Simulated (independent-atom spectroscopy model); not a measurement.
BaMoO₃: X-ray fluorescence

Material: BaMoO₃, density 7.04 g/cm³ (from a DFT-relaxed cell). Calculated with the Sherman equation for a thick sample under monochromatic light: primary fluorescence only, ideal detector. Only a fixed set of main lines is modelled (Kα, Kβ; from Sc Lℓ, Lη, Lα, Lβ1-4,6,15, Lγ1-3; from Gd Mα and Mβ, which are rough), and Siegbahn partners within 80 eV are merged at their weighted mean. Lines under 1 keV or 0.3 % are left out.

Input settings:

```yaml
task: "xrf"
elements: ["Ba", "Mo", "O"]
counts: [1, 1, 3]
density: 7.04   # g/cm^3
photon_energy: 15.0   # keV
incidence_angle: 45   # deg
take_off_angle: 45   # deg
```

Conditions: 15 keV photons, incidence 45°, take-off 45° from the surface.

```tsv
energy (keV)	assignment	relative intensity	depth (μm)
2.293	Mo Lα1,2	6.4	0.86
2.395	Mo Lβ1	2.4	0.95
2.467	Mo Lβ3,4	1.4	1.0
3.954	Ba Lℓ	2.9	1.6
4.331	Ba Lη	1.5	2.0
4.465	Ba Lα1,2	100.0	2.2
4.827	Ba Lβ1	69.4	2.6
4.897	Ba Lβ3,4	37.7	2.7
4.994	Ba Lβ6	1.1	2.8
5.157	Ba Lβ2,15	22.0	3.1
5.531	Ba Lγ1	9.5	2.2
5.804	Ba Lγ2,3	6.5	2.1
```

The depth is the 1/e sampling depth of each line in this geometry.

No peak is listed for O: its lines are not excited, lie outside the range or fall under the cut.
